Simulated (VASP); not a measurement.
Crystal: ScAs.

```
Sc As
1.0
     0.00000    2.73200    2.73200
     2.73200    0.00000    2.73200
     2.73200    2.73200    0.00000
Sc As
1 1
Direct
  0.00000 0.00000 0.00000
  0.50000 0.50000 0.50000
```

```yaml
Program: VASP 6.6.1
Task: relaxation of cell and atoms
Functional: PBE
Dispersion: D3(BJ)
Potentials_or_basis: VASP PAW PBE potentials, release 64 (Sc_sv, As)
Cutoff: 600 eV
k_mesh: 12 × 12 × 12
Occupations: methfessel-paxton, width 0.1 eV
Spin: no spin polarisation
```

At the start: pressure -2.4 GPa; volume 20.39 Å³/atom.

**Question.** How do energy, volume and symmetry change on relaxing?

**Answer.** Over 3 steps the energy falls by 4.2 meV/atom and the volume is 19.84 Å³/atom (-2.7 %); space group Fm-3m (No. 225, to 0.05 Å).

The path:
```csv
step,energy change (eV),largest force (eV/Å),pressure (GPa),volume (Å³)
1,0.0000,0.0000,-2.40,40.78
2,-0.0050,0.0000,1.65,39.01
3,-0.0085,0.0000,0.00,39.68
```

Final structure:
```cif
data_structure
_symmetry_space_group_name_H-M 'P 1'
_symmetry_Int_Tables_number 1
_cell_length_a 3.8285
_cell_length_b 3.8285
_cell_length_c 3.8285
_cell_angle_alpha 60.000
_cell_angle_beta 60.000
_cell_angle_gamma 60.000
_cell_volume 39.68
loop_
_atom_site_label
_atom_site_type_symbol
_atom_site_fract_x
_atom_site_fract_y
_atom_site_fract_z
_atom_site_occupancy
Sc1 Sc 0.00000 0.00000 0.00000 1
As1 As 0.50000 0.50000 0.50000 1
```

Caveat: pairwise dispersion overbinds metals, which lowers pressure and volume.

Timing: the PBE+D3(BJ) cell relaxation behind this (2 atoms in its input) took 73 s of wall time on one MPI rank of Intel Xeon Platinum 8259CL (Skylake/Cascade Lake). Launch command: `mpirun -np 1 vasp_std > vasp.out`. The host was shared, so the time is rough.
